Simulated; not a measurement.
LaGe2Pt2: gradients before and after relaxing the atoms

Start: a computed structure from the Materials Project (it need not be an observed phase), atoms as given.

Space group P2_1/c (No. 14); a = 9.8500, b = 4.4584, c = 8.8856 Å, β = 90.93°.

```csv
site,Wyckoff,site symmetry,x,y,z
La,4e,1,0.7566,0.7454,0.8717
Ge5,4e,1,0.0005,0.7581,0.1254
Ge6,4e,1,0.6208,0.1967,0.6099
Pt13,4e,1,0.4999,0.6817,0.6408
Pt14,4e,1,0.8769,0.2572,0.1227
```

One atom of each set is listed.

Computed with an electronic-structure code: DFT, PBE, plane waves and PAW, scalar-relativistic, 420 eV cutoff, Γ-centred 4×8×4 k-points, Fermi–Dirac smearing 0.05 eV.

The largest force at the start is 0.21 eV/Å. Relaxing the ions at fixed cell moves them by 0.017 Å at most (atom 18, Pt) and 0.010 Å rms.

```
site  moved (Å)                                                  first shell before                                                   first shell after  V_zz before (10²¹ V/m²)  η before
  La      0.005                            9 Pt at 3.19–3.61 Å, 9 Ge at 3.20–3.73 Å                            9 Pt at 3.19–3.63 Å, 9 Ge at 3.19–3.73 Å                    -3.24      0.62
 Ge5      0.004                       4 Pt at 2.53–2.54 Å; also 3 Ge at 3.10–3.14 Å                       4 Pt at 2.54–2.55 Å; also 3 Ge at 3.10–3.14 Å                    -7.29      0.20
 Ge6      0.014                                                 5 Pt at 2.49–2.60 Å                                                 5 Pt at 2.50–2.60 Å                     3.38      0.76
Pt13      0.003  4 Ge at 2.49–2.60 Å; also 3 Pt at 2.96–2.98 Å, 2 La at 3.19–3.24 Å  4 Ge at 2.50–2.60 Å; also 3 Pt at 2.96–2.98 Å, 2 La at 3.19–3.24 Å                     9.20      0.22
Pt14      0.017                                                 5 Ge at 2.53–2.54 Å                                                 5 Ge at 2.51–2.55 Å                     1.93      0.33
```

(1) What are V_zz and η after the relaxation?

## Answers

(1) 

```tsv
site	V_zz after	η after	change of V_zz
La	-3.27	0.73	-0.03
Ge5	-7.33	0.18	-0.04
Ge6	3.07	0.80	-0.31
Pt13	9.50	0.19	+0.30
Pt14	2.06	0.57	+0.13
```

The largest change of V_zz is on Ge6, from 3.38 to 3.07. In per cent, |V_zz| changes by +1 on La, -9 to +1 on Ge, +3 on Pt (all sites that start above 2). Where |V_zz| stays above 0.1, η moves most on Pt14, from 0.33 to 0.57.

With no gap above 0.1 eV, as in a metal, the gradients can converge slowly in k. Spin–orbit coupling is left out, which by the program's warning shifts gradients at and beside heavy atoms such as Pt by some per cent, and by up to a factor of two.

Run times: of two timed runs behind this (inputs of 20 atoms), the shorter took 49 s of wall time and the longer 93 s, on 4 threads of Intel Xeon 6975P-C (Granite Rapids). Launch command: `dft run input.yaml --threads 4 --pin off --max-ram 8192MiB --backend cpu --events-out ev --progress --plain --runs-dir out`. The hosts were shared, and the program was a development build.
